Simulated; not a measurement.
# Stress against strain in Se

```xyz
3
Lattice="4.3662 0.0000 0.0000 -2.1831 3.7812 0.0000 0.0000 0.0000 4.9536" Properties=species:S:1:pos:R:3 pbc="T T T"
Se    0.9841    0.0000    1.6512
Se   -0.4921    0.8523    3.3024
Se    1.6910    2.9289    0.0000
```

Atom numbers follow the list: Se1, Se2, Se3.

The cell is COD entry 9012501, as deposited and not checked against the literature; nothing was relaxed.

All numbers below come from DFT, PBE, all-electron LAPW, scalar-relativistic.

Sampling and basis: a Γ-centred 6×6×5 k mesh, Fermi–Dirac smearing of 0.03 eV, basis error target 1 meV/atom, no spin polarisation.

The strain is applied along the Cartesian axes of the cell as listed (the other components stay zero). Fractional coordinates are held (clamped ions).

σ is the change of stress from the unstrained cell, whose pressure is 2.77 GPa (positive in compression); in σ tension is positive, so slopes are stress–strain coefficients at that pressure.

Only quantities that a quadratic follows smoothly over the whole series are listed; rougher ones are left out.

```
    εzz  σzz (GPa)  σxx (GPa)
-0.0300      -4.22      -1.96
-0.0200      -2.76      -1.26
-0.0100      -1.35      -0.61
 0.0000       0.00       0.00
 0.0100       1.29       0.57
 0.0300       3.72       1.59
```

Question: Fit the series and read off the stiffness at zero strain.

Answer: Least-squares fits y = p0 + p1 x + p2 x² to the rows give σzz (GPa): p1 = 132, p2 = -280; σxx (GPa): p1 = 59.1, p2 = -210. So C33 = 132 GPa and C13 = 59 GPa, for these axes.

Question: One run, at εzz = 0.0200, is withheld. Predict its row.

Answer: The fits give 2.53, 1.10; the run gave 2.53, 1.10.

Time and hardware: 7 timed runs behind this (inputs of 3 atoms) took 27 to 63 s of wall time each (median 44 s), on one thread of Arm Neoverse V2 or Intel Xeon 6975P-C (Granite Rapids), where recorded. Launch command of the longest: `dft run input.yaml --threads 1 --pin off --max-ram 4096MiB --backend cpu --events-out ev --progress --plain --runs-dir out`. Some hosts were shared, so the times are rough. The program was a development build.
